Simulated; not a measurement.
**CoSi: a single-point run**

The task is a single-point run on CoSi. The structure is shown as the input types it.

Computed with an electronic-structure code (DFT, PBE, all-electron LAPW, scalar-relativistic, unless a step's input says otherwise).

### Step 1. The starting structure

Symmetry: Pm-3m, No. 221, cubic system. The conventional cell has a = 2.781 Å, b = 2.781 Å, c = 2.781 Å, α = 90.00°, β = 90.00°, γ = 90.00°. Co (site symmetry m-3m) is surrounded by 8 Si at 2.41 Å. Around Si (site symmetry m-3m) lie 8 Co at 2.41 Å.

Coordinates:

```cif
data_structure
_symmetry_space_group_name_H-M 'P 1'
_symmetry_Int_Tables_number 1
_cell_length_a 2.7813
_cell_length_b 2.7813
_cell_length_c 2.7813
_cell_angle_alpha 90.000
_cell_angle_beta 90.000
_cell_angle_gamma 90.000
_cell_volume 21.52
loop_
_atom_site_label
_atom_site_type_symbol
_atom_site_fract_x
_atom_site_fract_y
_atom_site_fract_z
_atom_site_occupancy
Co1 Co 0.00000 0.00000 0.00000 1
Si1 Si 0.50000 0.50000 0.50000 1
```

### Step 2. The run

Contents of input.yaml:

```yaml
crystal:
  lattice:
    - [2.781334, 0.0, 0.0]
    - [0.0, 2.781334, 0.0]
    - [0.0, 0.0, 2.781334]
  atoms:
    - { symbol: Co, position: [0.0, 0.0, 0.0] }
    - { symbol: Si, position: [0.5, 0.5, 0.5] }
kpoints:
  mp_grid: { grid: [14, 14, 14] }
scf:
  occupations: { method: fermi_dirac, width: 0.03 }
  lower_state_search: "off"
  max_iter: 50
hamiltonian:
  xc: pbe
  pseudopotentials: { kind: all_electron, lapw: { basis_error: 0.0005 } }
output:
  forces: true
  stress: true
  eigenvalues: false
  populations: true
magnetization:
  spin_polarized: true
  initial_magnetization: 15
```

Started as:

```bash
$ dft run input.yaml --threads 1 --pin off --max-ram 3072MiB --backend cpu --events-out ev --progress --plain --runs-dir out
```

Log (excerpt; [...] marks lines left out):

```text
settings of this run that can trade accuracy for cost: output.eigenvalues: false. Do not mix this run's numbers with those of runs without the same settings; the input reference describes each key
Co: projections on atomic orbitals take those of the free atom 1s2 2s2 2p6 3s2 3p6 3d7 4s2, of charge +0.00 (hamiltonian.pseudopotentials.projection_atoms)
Si: projections on atomic orbitals take those of the free atom 1s2 2s2 2p6 3s2 3p2, of charge +0.00 (hamiltonian.pseudopotentials.projection_atoms)
LAPW: plane waves up to 8.804 Å⁻¹, error target 5.0e-4 eV per atom; small_component_spin mean_spin; Si in spheres of 1.100 Å, 12 of its electrons in bands, Dirac shells []; Co in spheres of 1.309 Å, 17 of its electrons in bands, Dirac shells []
[...]
Pseudopotentials: kind: all_electron
Pseudopotential: Co, LAPW, valence charge 17, Koelling and Harmon's equation, gaussian nucleus
Pseudopotential: Si, LAPW, valence charge 12, Koelling and Harmon's equation, gaussian nucleus
Functional definition: PBE
[...]
Crystal: 2 atoms, lattice volume = 21.516 Å³
Basis set: ecut = 295.28513795629647 eV, 251 PW (Γ), exchange–correlation at level 2
Bands: 27, of which v1, the nominal top of the filled ones, is band 15 counted from 1 (14 counted from 0)
Symmetry: 48 space group operations
Space group: Pm-3m (ITA 221), of the structure as read, at distance tolerance 2.8e-5 Å
[...]
the basis was enlarged: its passes take 802.2 KiB over the memory plan, 2 of 2 planned eigensolver slots
[...]
SCF iter  18: F=-45810.651541 eV  HF=-45810.651541 eV  |F-HF|=1.24e-10  |Δ(HF+E_count)|=   5.27e-8  Δρ=1.22e-6 (↑7.29e-7 ↓1.22e-6)  dr2=2.05e-10  dr2_m=1.67e-10  M=0.636 μB ∫|m|=0.671 μB  ethr=3.04e-11  ⟨swp⟩=2.7  Hψ=16460  notcnv=0
[...]
SCF converged after 18 iterations
Magnetization: 0.6357 μB (14.8179 up, 14.1821 down)
Absolute magnetization: 0.6714 μB (∫|ρ↑−ρ↓|)
Spin contamination: 0.0094 ħ² per cell (⟨S²⟩ above its minimum at these occupations)
Per-site moments (μB) at R_I (Å): [(0.6391475418144523, 1.308809639694177), (0.00984654275753094, 1.0998962248226962)]
Free energy (F): -45810.651541 eV
[...]
E sigma→0 (E₀):  -45810.648491 eV
Entropy (-TS):   -0.006101 eV (-3.051 meV/atom)
Fermi energy:    18.885590 eV
[...]
--- Forces (eV/Å), atoms counted from 1 ---
  atom   1  Co    -0.00000000     0.00000000    -0.00000000
  atom   2  Si     0.00000000    -0.00000000    -0.00000000
[...]
--- Stress (GPa, compression-positive) ---
        0.918961       0.000000       0.000000
        0.000000       0.918961       0.000000
        0.000000       0.000000       0.918961
  P = ⅓ Tr σ = 0.9190 GPa (9.190 kbar)
--- Löwdin populations: 2 sites ---
  site symbol       q [e]    m [muB]
     0     Co     26.5835     0.6094
     1     Si     14.1349     0.0505
  spilling = 0.006868 (of n_electrons = 41.000000)
settings of this run that can trade accuracy for cost: output.eigenvalues: false. Do not mix this run's numbers with those of runs without the same settings; the input reference describes each key
```

It took 79 s on 1 thread of Intel Xeon Platinum 8259CL at 2.50GHz (Skylake/Cascade Lake), shared host; peak memory 0.68 GiB.

### Step 3. A second look at the input

The run converged and reported no error, with warnings (seeded moment not kept). That alone doesn't make the input a sound one.

Look at the input: magnetization.initial_magnetization is 15. What could go wrong: unrealistic starting moment. The run ends with a total moment of 0.64 μB. The run converged, but that does not make its result sound.

Run again and compare: delete magnetization.initial_magnetization (the default then holds).

### Step 4. A check with that setting changed

Besides the cure, the input differs in starting moments or positions, scf.max_iter, output requests.

input.yaml: that of step 2 with these lines changed.

```diff
@@ -6,4 +6,6 @@
   atoms:
-    - { symbol: Co, position: [0.0, 0.0, 0.0] }
+    - { symbol: Co, position: [0.0, 0.0, 0.0], spin: 0.6 }
     - { symbol: Si, position: [0.5, 0.5, 0.5] }
+magnetization:
+  spin_polarized: true
 kpoints:
@@ -13,3 +15,2 @@
   lower_state_search: "off"
-  max_iter: 50
 hamiltonian:
@@ -22,4 +23,2 @@
   populations: true
-magnetization:
-  spin_polarized: true
-  initial_magnetization: 15
+  dos: { projected: true, de: 0.1, e_range: [-8, 5] }
```

Started as:

```bash
$ dft run input.yaml --threads 1 --pin off --max-ram 3072MiB --backend cpu --events-out ev --progress --plain --runs-dir out
```

The main lines of its log:

```text
[...]
Basis set: ecut = 295.28513795629647 eV, 251 PW (Γ), exchange–correlation at level 2
[...]
Magnetic group: BNS 221.92 (UNI 1594), of the structure as read, at distance tolerance 2.8e-5 Å
k-points: 120 of 2744
[...]
SCF iter   1: F=—  HF=-45811.130480 eV  |F-HF|=—  |Δ(HF+E_count)|=         —  Δρ=3.65e-2 (↑2.44e-2 ↓3.65e-2)  dr2=1.08e0  dr2_m=2.27e-2  M=0.249 μB ∫|m|=0.305 μB  β_m=0.30  ethr=3.73e-3  ⟨swp⟩=2.0  Hψ=32056  notcnv=0
preconditioner: auto → none  [metal: Δε(μ)=0.023 eV  Ē_g=9.796 eV  σ=0.030 eV  W_gap=0.18  n_scr=6 (ndim 8)  ℏωp=28.9 eV  f_vac=0.000  D(μ)=1.44/eV (n_scr^D=18)  sad-step TF]
[...]
SCF iter   2: F=—  HF=-45811.014140 eV  |F-HF|=—  |Δ(HF+E_count)|=   1.16e-1  Δρ=1.13e-2 (↑8.78e-3 ↓1.13e-2)  dr2=3.20e-2  dr2_m=7.18e-4  M=0.531 μB ∫|m|=0.549 μB  β_m=1.00  ethr=1.11e-4  ⟨swp⟩=2.2  Hψ=23336  notcnv=0
[...]
SCF iter  13: F=—  HF=-45810.651525 eV  |F-HF|=—  |Δ(HF+E_count)|=   4.80e-6  Δρ=3.84e-6 (↑3.84e-6 ↓2.96e-6)  dr2=9.19e-9  dr2_m=2.30e-10  M=0.636 μB ∫|m|=0.671 μB  β_m=0.73  ethr=3.89e-10  ⟨swp⟩=3.0  Hψ=13803  notcnv=0
SCF iter  14: F=-45810.651525 eV  HF=-45810.651525 eV  |F-HF|=1.76e-8  |Δ(HF+E_count)|=   9.08e-9  Δρ=1.61e-6 (↑9.84e-7 ↓1.61e-6)  dr2=1.41e-9  dr2_m=7.44e-11  M=0.636 μB ∫|m|=0.671 μB  ethr=3.17e-11  ⟨swp⟩=2.0  Hψ=12183  notcnv=0
[...]
SCF converged after 14 iterations
Magnetization: 0.6357 μB (14.8178 up, 14.1822 down)
[...]
Free energy (F): -45810.651525 eV
[...]
E sigma→0 (E₀):  -45810.648473 eV
[...]
Fermi energy:    18.885592 eV
[...]
  P = ⅓ Tr σ = 0.9182 GPa (9.182 kbar)
[...]
```

Wall time 52 s (1 thread of Intel Xeon Platinum 8259CL at 2.50GHz (Skylake/Cascade Lake), shared host); peak memory 0.62 GiB.

| run | ending | energy change | pressure (GPa) | abs. moment (μB) | force (eV/Å) | cycles | time |
| --- | --- | --- | --- | --- | --- | --- | --- |
| first try | converged | 0.0 meV/atom | 0.9 | 0.67 | 0.00 | 18 | 79 s |
| second try | converged | 0 | 0.9 | 0.67 | 0.00 | 14 | 52 s |

### Step 5. What came out

| quantity | value |
| --- | --- |
| first try | converged, 18 SCF cycles |
| setting under test | initial_magnetization 15 |
| second try | converged, 14 SCF cycles |
| total energy | -45810.6515 eV |
| pressure | 0.92 GPa |
| absolute moment | 0.67 μB |
| largest force | 0.000 eV/Å |

Both runs end at the same energy: the doubtful setting did not spoil the result here.
